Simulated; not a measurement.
# SnSeS under changes of volume

One of the cells (25.975 Å³/atom); the others are scaled copies at fixed shape and fractional positions:

```xyz
3
Lattice="3.7602 0.0000 0.0000 -1.8801 3.2564 0.0000 0.0000 0.0000 6.3640" Properties=species:S:1:pos:R:3 pbc="T T T"
Sn    0.0000    2.1710    0.0487
Se    0.0000    0.0000    4.8221
S     1.8801    1.0855    1.4933
```

The cell comes from a database or a generator and needn't be the stable form of this composition.

| Property | Result |
| --- | --- |
| Program | unnamed code |
| Functional | r2SCAN |
| Potentials or basis | all-electron LAPW, scalar-relativistic |
| Cutoff | 236 eV (chosen from the basis error) |
| Basis error allowed | 0.002 eV/atom |
| k mesh | 8 × 8 × 4 |
| Occupations | fermi-dirac, width 0.05 eV |
| Spin | no spin polarisation |

| volume (Å³/atom) | energy over the lowest point (meV/atom) | pressure (GPa) | gap on the mesh (eV) | largest force (eV/Å) |
| --- | --- | --- | --- | --- |
| 24.417 | 22.43 | 5.0 | 1.43 | 0.656 |
| 24.936 | ? | ? | ? | ? |
| 25.456 | 2.17 | 1.4 | 1.34 | 0.188 |
| 25.975 | 0.00 | -0.1 | 1.29 | 0.017 |
| 26.495 | 2.40 | -1.4 | 1.25 | 0.206 |
| 27.015 | 8.85 | -2.6 | 1.21 | 0.380 |
| 27.534 | 18.92 | -3.6 | 1.17 | 0.539 |

Question: What does the run at 24.936 Å³/atom give?

Answer: Energy over the lowest point 9.45 meV/atom; pressure 3.1 GPa; gap on the mesh 1.38 eV; largest force 0.412 eV/Å.

Worked out: A Birch-Murnaghan fit of order 3 (a polynomial in V^(-2/3)) to the other rows has its minimum at 25.95 Å³/atom with B0 = V·E''(V) = 70 GPa and B' = 4.7 at fixed shape and positions, which overstates the stiffness. It gives 9.45 meV/atom at 24.936 Å³/atom, against the run's 9.45, and -dE/dV = 3.1 GPa, against 3.1. A straight line through the other rows of the gap, of slope -2.17 eV per unit of ln V, gives 1.38 eV, against the run's 1.38.

Energies are extrapolated to zero smearing.

Caveats: spin-orbit coupling is left out, which moves the levels of the heavy elements.

A mesh can miss the band edges.

Run times: 7 timed runs behind this (r2SCAN single point; inputs of 3 atoms) needed 20 to 24 s of wall time each (median 22 s), on 2 threads of Arm Neoverse V2. Launch command: `dft run input.yaml --threads 2 --pin off --max-ram 6144MiB --backend cpu --events-out ev --progress --plain --runs-dir out`. The hosts were shared, and the program was a development build.
